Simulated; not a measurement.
## Tuning one run: r2SCAN, a 4×3×3 supercell of CsAgCl2 (Cmcm), on 1 × H100

Program: an electronic-structure code. No other job shared the machine, and each run was timed once from launch to exit. Hardware: a node with eight NVIDIA H100 80GB cards and 96 AMD EPYC 7R13 cores. Times and memory are rounded to two significant figures, and ratios are formed from the unrounded values. A row is a single run, so small differences between rows aren't established. Precision is the program's default, which can work at lower precision in parts of a run. Card memory is the largest of readings taken every 0.4 s, so short peaks can be missed, and it isn't given for runs under about 3 s. It shows what a run took, which needn't be the least that it can run in: the program holds more work at once where threads and free memory allow.

Commands are shown without the flags for output files and display.

The folder soft_1 holds one of the program's own sets of PAW files, generated with PBE and used with every functional where the input names it. For this functional the program regenerates the frozen cores at set-up.

| Property | Result |
| --- | --- |
| atoms | 288 |
| valence electrons | 3024 |
| cell volume | 8659 Å³ |
| cutoff (chosen by the program) | 500 eV |
| k mesh | 1×1×1 |
| k points solved | 1 |
| symmetry operations used (translations within a supercell counted) | 144 |
| plane waves at Γ | 219815 |
| dense FFT grid | 160×243×144 |
| bands at the start | 1815 |
| spin | none |
| first density | superposed atoms |

Input:

```yaml
accuracy: high
crystal:
  lattice:
    - [8.841080, -38.577316, 0.000000]
    - [6.630810, 28.932987, 0.000000]
    - [0.000000, 0.000000, 16.924509]
  atoms:
    - { symbol: Cs, position: [0.103874, 0.194835, 0.083333] }
    - { symbol: Cs, position: [0.146126, 0.138499, 0.250000] }
    - { symbol: Ag, position: [0.050147, 0.266470, 0.083333] }
    # ... 284 more atoms, left out here ...
    - { symbol: Cl, position: [0.982731, 0.689692, 0.916667] }
kpoints:
  mp_grid: { grid: [1, 1, 1] }
hamiltonian:
  xc: r2scan
  pseudopotentials: { paw: { folder: soft_1 } }
scf:
  occupations: { method: fixed }
output: { forces: true, stress: true, eigenvalues: true }
```

The log of the base run tells: bands 1815→1753. «bands a→b»: once the levels showed a gap the program dropped high empty bands and went on with b of the a at the start.

Base command:

```bash
dft run input.yaml --backend cuda --devices 1
```

Each row changes one flag of the command or one key of the input.

| change | wall time | against the base | SCF clock | outside it | SCF clock against the base | bands at the start | SCF iterations | Hamiltonian applications | residual at close of the first SCF (eV) | CPU time | host memory (GiB) | fullest card (GiB) |
| --- | --- | --- | --- | --- | --- | --- | --- | --- | --- | --- | --- | --- |
| none | 26 s | 1.0 | 23 s | 2.7 s | 1.0 | 1815 | 12 | 52813 | 4e-10 | 70 s | 5.5 | 50 |
| scf.convergence: { dr2_threshold: 1.0e-10 } | 25 s | 0.98 | 22 s | 2.6 s | 0.98 | 1815 | 13 | 50752 | 2e-11 | 70 s | 5.5 | 50 |
| scf.n_extra_bands: 8 | 26 s | 1.0 | 23 s | 2.5 s | 1.0 | 1520 | 13 | 53095 | 4e-10 | 70 s | 5.5 | 47 |
| none (run again) | 26 s | 1.0 | 23 s | 2.7 s | 1.0 | 1815 | 12 | 52813 | 4e-10 | 71 s | 5.5 | 50 |

The SCF clock is the program's own. It runs from the start of the first SCF loop to the final result and holds forces, stress, later SCFs and response steps. Outside it lie start-up, exit and the set-up ahead of the first loop, which depends on the cell and the method.

Runs at Γ alone can use real arithmetic, which is cheaper than at other k points.

Iterations aren't equal work: a pass can take more eigensolver sweeps or be solved again. The count of Hamiltonian applications to a band shows the eigensolver's work better.

Rows whose logs lack one of these remarks: scf.n_extra_bands: 8.

The repeat differs from the base by under 1 %; one repeat gives only a first idea of the noise.

Any of these changes can move the last digits, and in magnets or hard cases the state reached. These set the accuracy outright and can move results by much more, which the times don't show: basis.xc_grid: 1; scf.convergence: { dr2_threshold: 1.0e-10 }.

Q: What does the change «basis.xc_grid: 1» do to the time?

A: The run took 18 s, 0.69 times the base, in 12 SCF iterations against 12. It counts 52854 Hamiltonian applications, against 52813. Of the wall time 15 s is on the SCF clock and 2.6 s outside. On the SCF clock alone it is 0.65 times the base (15 s against 23 s).
